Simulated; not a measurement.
# HgTe under strain — quadrupolar parameters

The cell is a structure deposited in the COD, relaxed with PBE at fixed cell and then changed (z compressed by 2 %, ions relaxed).

```
Hg Te
1.0
     0.00000    3.22350    3.15903
     3.22350    0.00000    3.15903
     3.22350    3.22350    0.00000
Hg Te
1 1
Direct
  0.00000 0.00000 0.00000
  0.25000 0.25000 0.25000
```

Sites (sets of like atoms) are named by element and the number of their first atom in this list.

All values are calculated (DFT, PBE, plane waves and PAW, scalar-relativistic, 420 eV cutoff, Γ-centred 13×13×13 k-points, Fermi–Dirac smearing 0.05 eV), not measured.

Conventions: |V_zz| ≥ |V_yy| ≥ |V_xx|, η = (V_xx − V_yy)/V_zz, C_Q = eQV_zz/h.

²⁰¹Hg: I = 3/2, Q = 387.0 mb. Q values from Pyykkö, Mol. Phys. 116, 1328 (2018).

Question: Give the quadrupolar parameters of the distinct sites.

Answer: 

```json
{"site": "Hg", "atoms (order as listed)": "1", "first shell": "4 Te at 2.77 Å", "V_zz (10²¹ V/m²)": "1.15", "η": "0.00", "C_Q (MHz)": "10.8"}
{"site": "Te", "atoms (order as listed)": "2", "first shell": "4 Hg at 2.77 Å", "V_zz (10²¹ V/m²)": "-1.11", "η": "0.00", "C_Q (MHz)": "–"}
```

An axis of threefold or higher order runs through Hg and Te, so V_zz lies along it and η is zero.

Te has no stable isotope with a ground-state quadrupole moment in the table, so no C_Q is given.

With no gap above 0.1 eV, as in a metal, the gradients can converge slowly in k. Spin–orbit coupling is left out, which by the program's warning shifts gradients at and beside heavy atoms such as Hg by some per cent, and by up to a factor of two. Semilocal functionals make gaps too small and can close them, so the real compound need not be a metal. At this changed cell the PBE pressure is 5 GPa.

The relaxation (1 step) took 21 s of wall time (20 s of CPU time) and 0.67 GiB at its peak, on 1 thread of AMD EPYC 9R14 (Zen 4) (x86_64; 16 cores open to the job, memory cap 3.0 GiB, no GPU), a shared host with a load of 0.4 a core.
